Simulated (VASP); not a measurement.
# CrAgS2 (R3m) in VASP: settings compared

One crystal, CrAgS2, is run at these levels: LDA, PBE; tasks: single point.

All numbers are computed with VASP 6.6.1; they aren't measurements. Logs are shortened: lines on timing, memory, paths and dates and some standing lists are left out, and cuts for length are marked.

### Step 1. The structure

The structure is trigonal, space group R3m (No. 160). Conventional cell: a = 3.497 Å, b = 3.497 Å, c = 20.481 Å, α = 90.00°, β = 90.00°, γ = 120.00°. Around Ag (site symmetry 3m) lie 4 S at 2.36 to 2.71 Å. Cr (site symmetry 3m) has 6 S at 2.39 to 2.45 Å as nearest neighbours. S (site symmetry 3m) has 3 Cr at 2.45 Å and 3 Ag at 2.71 Å as nearest neighbours. Around S (site symmetry 3m) lie 1 Ag at 2.36 Å and 3 Cr at 2.39 Å.

### Step 2. Single point, LDA, collinear spin, ferromagnetic start

File INCAR:

```
  PREC = Accurate
  ENCUT = 500
  EDIFF = 1E-6
  ISMEAR = 0
  SIGMA = 0.02
  LREAL = F
  LASPH = T
  NELM = 100
  ALGO = Normal
  ISIF = 2
  LWAVE = F
  LCHARG = F
  ISPIN = 2
  MAGMOM = 0 3 0 0
  LORBIT = 11
  LMAXMIX = 4
  GGA = CA
  NBANDS = 26
```

File KPOINTS:

```
Automatic mesh
0
Gamma
  9 9 9
```

File POSCAR:

```
CrAgS2
1.0
    1.7487000000      1.0096124157      6.8270000000
   -1.7487000000      1.0096124157      6.8270000000
    0.0000000000     -2.0192248315      6.8270000000
Ag Cr S
1 1 2
Cartesian
    0.0000000000     -0.0000000001     17.2859640000
    0.0000000000      0.0000000000      0.0000000000
    0.0000000000      0.0000000000      5.4458979000
    0.0000000000     -0.0000000001     14.9245047000
```

Potentials or basis: VASP PAW LDA potentials, release 64 (Ag, Cr, S).

Command:

```sh
cat potpaw_LDA.64/Ag/POTCAR potpaw_LDA.64/Cr/POTCAR potpaw_LDA.64/S/POTCAR > POTCAR
mpirun -np 1 vasp_std > vasp.out
```

OUTCAR:

```text
PREC = Accurate
   ENCUT = 500
   EDIFF = 1E-6
   ISMEAR = 0
   LREAL = F
   LASPH = T
   NELM = 100
   ISIF = 2
   ISPIN = 2
   LORBIT = 11
   GGA = CA

 ion  position               nearest neighbor table
   1  0.844  0.844  0.844-   4 2.36   3 2.71   3 2.71   3 2.71   2 3.20
   2  0.000  0.000  0.000-   4 2.39   4 2.39   4 2.39   3 2.45   3 2.45   3 2.45   1 3.20
   3  0.266  0.266  0.266-   2 2.45   2 2.45   2 2.45   1 2.71   1 2.71   1 2.71
   4  0.729  0.729  0.729-   1 2.36   2 2.39   2 2.39   2 2.39

  LATTYP: Found a trigonal (rhomboedric) cell.
 ALAT       =     7.1193537572
 COS(alpha) =     0.8793355135

  Lattice vectors:

 A1 = (   1.7487000000,   1.0096124157,   6.8270000000)
 A2 = (  -1.7487000000,   1.0096124157,   6.8270000000)
 A3 = (   0.0000000000,  -2.0192248315,   6.8270000000)

Analysis of symmetry for initial positions (statically):
=====================================================================
 Subroutine PRICEL returns:
 Original cell was already a primitive cell.

 Routine SETGRP: Setting up the symmetry group for a
 trigonal (rhombohedral) supercell.

 Subroutine GETGRP returns: Found  6 space group operations
 (whereof  6 operations were pure point group operations)
 out of a pool of 12 trial point group operations.

The static configuration has the point symmetry C_3v.

Analysis of symmetry for dynamics (positions and initial velocities):
=====================================================================
 Subroutine PRICEL returns:
 Original cell was already a primitive cell.

 Routine SETGRP: Setting up the symmetry group for a
 trigonal (rhombohedral) supercell.

 Subroutine GETGRP returns: Found  6 space group operations
 (whereof  6 operations were pure point group operations)
 out of a pool of 12 trial point group operations.

The dynamic configuration has the point symmetry C_3v.

Analysis of structural, dynamic, and magnetic symmetry:
=====================================================================
 Subroutine PRICEL returns:
 Original cell was already a primitive cell.

 Routine SETGRP: Setting up the symmetry group for a
 trigonal (rhombohedral) supercell.

 Subroutine GETGRP returns: Found  6 space group operations
 (whereof  6 operations were pure point group operations)
 out of a pool of 12 trial point group operations.

The overall configuration has the point symmetry C_3v.

 Subroutine INISYM returns: Found  6 space group operations
 (whereof  6 operations are pure point group operations),
 and found     1 'primitive' translations

----------------------------------------------------------------------------------------

                                     Primitive cell

  volume of cell :      72.3188

  direct lattice vectors                    reciprocal lattice vectors
     1.748700000  1.009612416  6.827000000     0.285926688  0.165079851  0.048825741
    -1.748700000  1.009612416  6.827000000    -0.285926688  0.165079851  0.048825741
     0.000000000 -2.019224831  6.827000000     0.000000000 -0.330159701  0.048825741

  length of vectors
     7.119353757  7.119353757  7.119353757     0.333750477  0.333750477  0.333750477

  position of ions in fractional coordinates (direct lattice)
     0.844000000  0.844000000  0.844000000
     0.000000000  0.000000000  0.000000000
     0.265900000  0.265900000  0.265900000
     0.728700000  0.728700000  0.728700000

  ion indices of the primitive-cell ions
   primitive index   ion index
                 1           1
                 2           2
                 3           3
                 4           4

----------------------------------------------------------------------------------------

 KPOINTS: Automatic mesh

Automatic generation of k-mesh.
 Grid dimensions read from file:
 generate k-points for:    9    9    9

 Generating k-lattice:

  Cartesian coordinates                     Fractional coordinates (reciprocal lattice)
     0.031769632  0.018342206  0.005425082     0.111111111  0.000000000  0.000000000
[... 57 lines left out ...]
      1      -8.5585      1.00000
      2      -7.2248      1.00000
      3      -0.8853      1.00000
      4       0.6553      1.00000
      5       1.1852      1.00000
      6       1.2784      1.00000
[... 18 lines left out ...]
     25      15.4977      0.00000
[... 608 lines left out ...]
     25      15.2455      0.00000
     26      15.8301      0.00000

 k-point    24 :       0.4444    0.4444    0.0000
  band No.  band energies     occupation
      1      -7.2360      1.00000
      2      -6.9944      1.00000
      3      -0.8954      1.00000
      4       0.0562      1.00000
      5       0.6280      1.00000
      6       0.8761      1.00000
[... 18 lines left out ...]
     25      15.7312      0.00000
     26      16.6920      0.00000

 [... further k-points ...]

 spin component 2

 k-point     1 :       0.0000    0.0000    0.0000
  band No.  band energies     occupation
      1      -8.5912      1.00000
      2      -7.2417      1.00000
      3      -0.8025      1.00000
      4       0.6502      1.00000
      5       1.3242      1.00000
      6       1.3242      1.00000
[... 18 lines left out ...]
     25      15.9557      0.00000
     26      15.9557      0.00000

 k-point     2 :       0.1111   -0.0000    0.0000
  band No.  band energies     occupation
      1      -8.4647      1.00000
      2      -7.1952      1.00000
      3      -0.6557      1.00000
      4       0.7038      1.00000
      5       1.2407      1.00000
      6       1.3281      1.00000
[... 18 lines left out ...]
     25      15.8995      0.00000
[... 608 lines left out ...]
     25      15.4800      0.00000
     26      16.1300      0.00000

 k-point    24 :       0.4444    0.4444    0.0000
  band No.  band energies     occupation
      1      -7.1857      1.00000
      2      -6.9452      1.00000
      3      -0.6917      1.00000
      4       0.2409      1.00000
      5       0.7240      1.00000
      6       0.9508      1.00000
[... 18 lines left out ...]
     25      15.8960      0.00000
     26      16.8921      0.00000

 [... further k-points ...]

------------------------ aborting loop because EDIFF is reached ----------------------------------------

  FORCE on cell =-STRESS in cart. coord.  units (eV):
  Direction    XX          YY          ZZ          XY          YZ          ZX
  --------------------------------------------------------------------------------------
  -------------------------------------------------------------------------------------
  Total       -2.9469718     -2.9469718     -3.7793919      0.0000000      0.0000000     -0.0000000
  in kB      -65.2883089    -65.2883089    -83.7300526      0.0000000      0.0000000     -0.0000000
  external PRESSURE =     -71.4355568 kB  Pullay stress =       0.0000000 kB

 VOLUME and BASIS-vectors are now :
 -----------------------------------------------------------------------------
  energy-cutoff  :      500.00
  volume of cell :       72.32
      direct lattice vectors                 reciprocal lattice vectors
     1.748700000  1.009612416  6.827000000     0.285926688  0.165079851  0.048825741
    -1.748700000  1.009612416  6.827000000    -0.285926688  0.165079851  0.048825741
     0.000000000 -2.019224831  6.827000000     0.000000000 -0.330159701  0.048825741

 POSITION                                       TOTAL-FORCE (eV/Angst)
 -----------------------------------------------------------------------------------
      0.00000     -0.00000     17.28596         0.000000     -0.000000      0.449227
      0.00000      0.00000      0.00000         0.000000      0.000000     -0.080761
      0.00000     -0.00000      5.44590         0.000000     -0.000000      0.270276
      0.00000     -0.00000     14.92450         0.000000      0.000000     -0.638742
 -----------------------------------------------------------------------------------
    total drift:                                0.000000      0.000000     -0.000295

  FREE ENERGIE OF THE ION-ELECTRON SYSTEM (eV)
  ---------------------------------------------------
  free  energy   TOTEN  =       -25.1532230999 eV

  energy  without entropy=      -25.1532230999  energy(sigma->0) =      -25.15322310

 total charge

# of ion       s       p       d       tot
------------------------------------------
    1        0.342   0.244   9.222   9.807
    2        0.377   0.532   4.281   5.190
    3        1.330   2.359   0.000   3.689
    4        1.325   2.377   0.000   3.702
--------------------------------------------------
tot          3.374   5.512  13.503  22.389

 magnetization (x)

# of ion       s       p       d       tot
------------------------------------------
    1        0.013   0.006   0.005   0.024
    2        0.034   0.038   2.790   2.861
    3        0.001  -0.019   0.000  -0.018
    4       -0.004  -0.057   0.000  -0.061
--------------------------------------------------
tot          0.044  -0.033   2.795   2.806
```

Run time: 15 min. Hardware: 1 thread of Intel Xeon Platinum 8488C (Sapphire Rapids), shared host; peak memory 0.49 GiB.

Results:

```yaml
Free_energy: -25.1532 eV
Pressure: -7.1 GPa
Largest_force: 0.639 eV/Å
Band_gap_on_the_k_mesh: 0.38 eV, indirect (least direct gap 0.59 eV)
Net_moment: 3.00 μB per cell
Site_moments: Ag +0.02; Cr +2.86; S -0.02, -0.06 μB
Valence_electrons_inside_the_program's_atomic_spheres: Ag 9.81; Cr 5.19; S 3.69, 3.70
```

Forces in eV/Å, atoms in the order of the input:
```
Ag   0.000  0.000  0.449
Cr   0.000  0.000 -0.081
S    0.000  0.000  0.270
S    0.000  0.000 -0.639
```

Levels at points of the mesh, in eV from the valence-band top:
Spin up:
```
           k point  band 12  band 13  band 14  band 15  band 16  band 17  band 18  band 19  band 20  band 21
(0.00, 0.00, 0.00)    -1.22    -1.22    -1.07    -0.23    -0.23     1.88     2.12     2.12     5.50     7.60
```
Spin down:
```csv
k point,band 11,band 12,band 13,band 14,band 15,band 16
"(0.00, 0.00, 0.00)",-1.42,-0.18,-0.18,0.77,1.01,1.01
```

Caveat: an odd mesh through Γ misses points on the zone boundary, where band edges often lie; a cell with one magnetic atom can't hold antiferromagnetic order, which such compounds often take.

### Step 3. Single point, LDA, collinear spin, ferromagnetic start

File run.py:

```python
from ase.calculators.vasp import Vasp
from ase.dft.bandgap import bandgap
from ase.io import read

atoms = read('POSCAR')
atoms.set_initial_magnetic_moments([0.0, 3.0, 0.0, 0.0])
calc = Vasp(
    directory='calc',
    xc='lda',
    pp='LDA',
    setups='minimal',
    prec='Accurate',
    encut=500,
    ediff=1e-06,
    ismear=0,
    sigma=0.02,
    lreal=False,
    lasph=True,
    nelm=150,
    algo='Normal',
    isif=2,
    lwave=False,
    lcharg=False,
    ispin=2,
    lorbit=11,
    lmaxmix=4,
    kpts=[9, 9, 9],
    gamma=True,
)
atoms.calc = calc

print('energy (eV):', atoms.get_potential_energy())
print('free energy (eV):', atoms.get_potential_energy(force_consistent=True))
print('forces (eV/A):')
print(atoms.get_forces())
print('stress (eV/A^3, Voigt):', atoms.get_stress())
print('Fermi level (eV):', calc.get_fermi_level())
print('moment (muB):', atoms.get_magnetic_moment())
print('site moments (muB):', atoms.get_magnetic_moments())
gap, top, bottom = bandgap(calc)
print('band gap (eV):', gap, 'from (spin, k, band)', top, 'to', bottom)
```

File POSCAR:

```
CrAgS2
1.0
    1.7487000000      1.0096124157      6.8270000000
   -1.7487000000      1.0096124157      6.8270000000
    0.0000000000     -2.0192248315      6.8270000000
Ag Cr S
1 1 2
Direct
    0.8440000000      0.8440000000      0.8440000000
    0.0000000000      0.0000000000      0.0000000000
    0.2659000000      0.2659000000      0.2659000000
    0.7287000000      0.7287000000      0.7287000000
```

Potentials or basis: VASP PAW LDA potentials, release 64 (Ag, Cr, S).

Command:

```sh
python run.py
```

Wall time 12 min (1 thread of Intel Xeon Platinum 8488C (Sapphire Rapids), shared host); peak memory 0.46 GiB.

The run converged. Its results:

```yaml
Free_energy: -25.1532 eV
Pressure: -7.1 GPa
Largest_force: 0.639 eV/Å
Band_gap_on_the_k_mesh: 0.38 eV, indirect (least direct gap 0.59 eV)
Net_moment: 3.00 μB per cell
Site_moments: Ag +0.02; Cr +2.86; S -0.02, -0.06 μB
Valence_electrons_inside_the_program's_atomic_spheres: Ag 9.81; Cr 5.19; S 3.69, 3.70
```

Forces in eV/Å, atoms in the order of the input:
```
Ag   0.000  0.000  0.449
Cr   0.000  0.000 -0.081
S    0.000  0.000  0.270
S    0.000  0.000 -0.639
```

Stress tensor (GPa, compression positive):
```
-6.53  0.00  0.00
 0.00 -6.53  0.00
 0.00  0.00 -8.37
```

Levels at points of the mesh, in eV from the valence-band top:
Spin up:
```csv
k point,band 13,band 14,band 15,band 16,band 17,band 18,band 19,band 20
"(0.00, 0.00, 0.00)",-1.22,-1.07,-0.23,-0.23,1.88,2.12,2.12,5.50
```
Spin down:
```
           k point  band 11  band 12  band 13  band 14  band 15  band 16
(0.00, 0.00, 0.00)    -1.42    -0.18    -0.18     0.77     1.01     1.01
```

Caveat: an odd mesh through Γ misses points on the zone boundary, where band edges often lie; a cell with one magnetic atom can't hold antiferromagnetic order, which such compounds often take.

### Step 4. Single point, PBE, collinear spin, ferromagnetic start

File INCAR:

```
PREC = Accurate
ENCUT = 500
EDIFF = 1E-7
ISMEAR = 0
SIGMA = 0.05
LREAL = F
LASPH = T
NELM = 100
ALGO = Normal
ISIF = 2
LWAVE = F
LCHARG = F
ISPIN = 2
MAGMOM = 0 3 0 0
LORBIT = 11
LMAXMIX = 4
GGA = PE
NBANDS = 26
```

KPOINTS is that of step 2.

POSCAR is that of step 3.

Potentials or basis: VASP PAW PBE potentials, release 64 (Ag, Cr, S).

Command:

```sh
cat potpaw_PBE.64/Ag/POTCAR potpaw_PBE.64/Cr/POTCAR potpaw_PBE.64/S/POTCAR > POTCAR
mpirun -np 1 vasp_std > vasp.out
```

It took 17 min on 1 thread of Intel Xeon Platinum 8488C (Sapphire Rapids), shared host; peak memory 0.65 GiB.

Results (log left out):

```yaml
Free_energy: -22.3447 eV
Pressure: 1.0 GPa
Largest_force: 0.530 eV/Å
Band_gap_on_the_k_mesh: 0.75 eV, indirect (least direct gap 0.88 eV)
Net_moment: 3.00 μB per cell
Site_moments: Ag +0.02; Cr +2.93; S -0.03, -0.08 μB
Valence_electrons_inside_the_program's_atomic_spheres: Ag 9.81; Cr 5.16; S 3.72, 3.73
```

Forces in eV/Å, atoms in the order of the input:
```
Ag   0.000  0.000  0.393
Cr   0.000  0.000 -0.079
S    0.000  0.000  0.215
S    0.000  0.000 -0.530
```

Levels at points of the mesh, in eV from the valence-band top:
Spin up:
| k point | band 13 | band 14 | band 15 | band 16 | band 17 | band 18 | band 19 | band 20 |
| --- | --- | --- | --- | --- | --- | --- | --- | --- |
| (0.00, 0.00, 0.00) | -1.31 | -1.16 | -0.12 | -0.12 | 2.07 | 2.25 | 2.25 | 5.70 |
Spin down:
```csv
k point,band 11,band 12,band 13,band 14,band 15,band 16
"(0.00, 0.00, 0.00)",-1.33,-0.15,-0.15,1.15,1.41,1.41
```

Caveat: an odd mesh through Γ misses points on the zone boundary, where band edges often lie; a cell with one magnetic atom can't hold antiferromagnetic order, which such compounds often take.

### Step 5. Single point, PBE, collinear spin, ferromagnetic start

Changes to run.py since step 3:

```diff
@@ -2,10 +2,17 @@
 from ase.dft.bandgap import bandgap
-from ase.io import read
+from ase.spacegroup import crystal
 
-atoms = read('POSCAR')
-atoms.set_initial_magnetic_moments([0.0, 3.0, 0.0, 0.0])
+atoms = crystal(
+    ['Ag', 'Cr', 'S', 'S'],
+    basis=[[0.0, 0.0, 0.156], [0.0, 0.0, 1.0], [0.6666666667, 0.3333333333, 0.0674333333], [0.0, 0.0, 0.2713]],
+    spacegroup=160,
+    setting=1,
+    cellpar=[3.4974, 3.4974, 20.481, 90.0, 90.0, 120.0],
+    primitive_cell=True,
+)
+atoms.set_initial_magnetic_moments([0.0, 0.0, 3.0, 0.0])
 calc = Vasp(
     directory='calc',
-    xc='lda',
-    pp='LDA',
+    xc='pbe',
+    pp='PBE',
     setups='minimal',
@@ -15,6 +22,6 @@
     ismear=0,
-    sigma=0.02,
+    sigma=0.05,
     lreal=False,
     lasph=True,
-    nelm=150,
+    nelm=120,
     algo='Normal',
@@ -28,2 +35,3 @@
     gamma=True,
+    nbands=26,
 )
```

Potentials or basis: VASP PAW PBE potentials, release 64 (S, Ag, Cr).

Command:

```sh
python run.py
```

Wall time 13 min (1 thread of Intel Xeon Platinum 8488C (Sapphire Rapids), shared host); peak memory 0.68 GiB.

It converged, with:

- Free energy: -22.3447 eV
- Pressure: 1.0 GPa
- Largest force: 0.530 eV/Å
- Band gap on the k mesh: 0.75 eV, indirect (least direct gap 0.88 eV)
- Net moment: 3.00 μB per cell
- Site moments: S -0.03, -0.08; Ag +0.02; Cr +2.93 μB
- Valence electrons inside the program's atomic spheres: S 3.72, 3.73; Ag 9.81; Cr 5.16

Forces on the atoms (eV/Å):
```
S    0.000  0.000 -0.215
Ag   0.000  0.000 -0.393
Cr   0.000  0.000  0.079
S    0.000  0.000  0.530
```

Levels at points of the mesh, in eV from the valence-band top:
Spin up:
```csv
k point,band 12,band 13,band 14,band 15,band 16,band 17,band 18,band 19,band 20,band 21
"(0.00, 0.00, 0.00)",-1.31,-1.31,-1.16,-0.12,-0.12,2.07,2.25,2.25,5.70,7.79
```
Spin down:
| k point | band 11 | band 12 | band 13 | band 14 | band 15 | band 16 |
| --- | --- | --- | --- | --- | --- | --- |
| (0.00, 0.00, 0.00) | -1.33 | -0.15 | -0.15 | 1.15 | 1.41 | 1.41 |

Caveat: an odd mesh through Γ misses points on the zone boundary, where band edges often lie; a cell with one magnetic atom can't hold antiferromagnetic order, which such compounds often take.

### Step 6. For comparison

An earlier run on the cell as given: functional PBE; potentials or basis VASP PAW PBE potentials, release 64 (Ag, Cr_pv, S); cutoff 520 eV; k mesh 9 × 9 × 9; occupations fermi-dirac, width 0.05 eV; collinear spin, ferromagnetic start; starting moments [0.0, 3.0, 0.0, 0.0] μB.

- Pressure: 1.0 GPa
- Largest force: 0.529 eV/Å
- Band gap on the k mesh: 0.75 eV, indirect (least direct gap 0.89 eV)
- Net moment: 3.00 μB per cell
- Site moments: Ag +0.02; Cr +2.88; S -0.03, -0.08 μB
- Valence electrons inside the program's atomic spheres: Ag 9.81; Cr 10.63; S 3.72, 3.73

### Step 7. The runs side by side

```csv
level,potentials or basis,cutoff (eV),smearing,gap on the mesh (eV),pressure (GPa),moment (μB),largest force (eV/Å)
LDA,"VASP PAW LDA potentials, release 64 (Ag, Cr, S)",500,gaussian 0.02 eV,0.38,-7.1,3.00,0.64
PBE,"VASP PAW PBE potentials, release 64 (Ag, Cr, S)",500,gaussian 0.05 eV,0.75,1.0,3.00,0.53
PBE,"VASP PAW PBE potentials, release 64 (S, Ag, Cr)",500,gaussian 0.05 eV,0.75,1.0,3.00,0.53
PBE,"VASP PAW PBE potentials, release 64 (Ag, Cr_pv, S)",520,fermi-dirac 0.05 eV,0.75,1.0,3.00,0.53
```

Alike in all rows: task single point; spin collinear, ferromagnetic start; cell as given; k mesh 9 × 9 × 9.

Caveats: an odd mesh through Γ misses points on the zone boundary, where band edges often lie; a cell with one magnetic atom can't hold antiferromagnetic order, which such compounds often take.

Absolute energies hang on the potentials; compare differences alone.
